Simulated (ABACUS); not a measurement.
**GeAs: single point with PBE**

The system is GeAs.

```xyz
2
Lattice="-1.8666 1.8666 3.0290 1.8666 -1.8666 3.0290 1.8666 1.8666 -3.0290" Properties=species:S:1:pos:R:3 pbc="T T T"
As    0.0000    0.0000    2.5198
Ge    0.0000    0.0000    6.0463
```

Measurements of this composition are mostly on another form, of space group No. 12.

| Quantity | Value |
| --- | --- |
| Program | ABACUS 3.10.1 |
| Task | single point |
| Functional | PBE |
| Potentials or basis | PseudoDojo NC SR 0.4.1 PBE standard |
| Cutoff | 1143 eV |
| Density cutoff | 4572 eV |
| Basis | plane waves |
| k mesh | 10 × 10 × 10 |
| Occupations | fermi-dirac, width 0.05 eV |
| Spin | no spin polarisation |
| Radial cutoff of the potentials (pseudo_rcut) | 10 bohr |
| SCF threshold on the density | 1e-08 |
| Max SCF steps | 100 |
| Eigensolver | dav |
| Mixing | broyden |
| Mixing share | 0.7 |
| Symmetry key | 1 |
| Bands | 19 |

```yaml
Pressure: -0.1 GPa
Largest_force: 0.010 eV/Å
Band_gap_on_the_k_mesh: none (metal or under the smearing width)
```

Forces on the atoms (eV/Å):
```
As   0.000  0.000 -0.010
Ge   0.000  0.000  0.010
```

Stress tensor (GPa, compression positive):
```
 0.01  0.00  0.00
 0.00  0.01  0.00
 0.00  0.00 -0.24
```

Levels at points of the mesh, in eV from the Fermi level:
```csv
k point,band 11,band 12,band 13,band 14,band 15,band 16
"(0.00, 0.00, 0.00)",-13.72,-2.93,-1.11,-1.11,-0.68,3.17
"(0.50, 0.00, 0.50)",-11.37,-9.13,-2.05,-0.18,0.43,1.62
"(0.50, 0.50, 0.00)",-10.56,-6.81,-5.93,-3.98,-2.62,1.96
"(0.50, 0.50, 0.50)",-11.53,-7.86,-3.43,-2.86,-2.86,3.37
```

Run time: 20 s on 4 MPI ranks on Intel(R) Xeon(R) 6975P-C (Granite Rapids) (shared host), peak memory 0.48 GiB a rank.
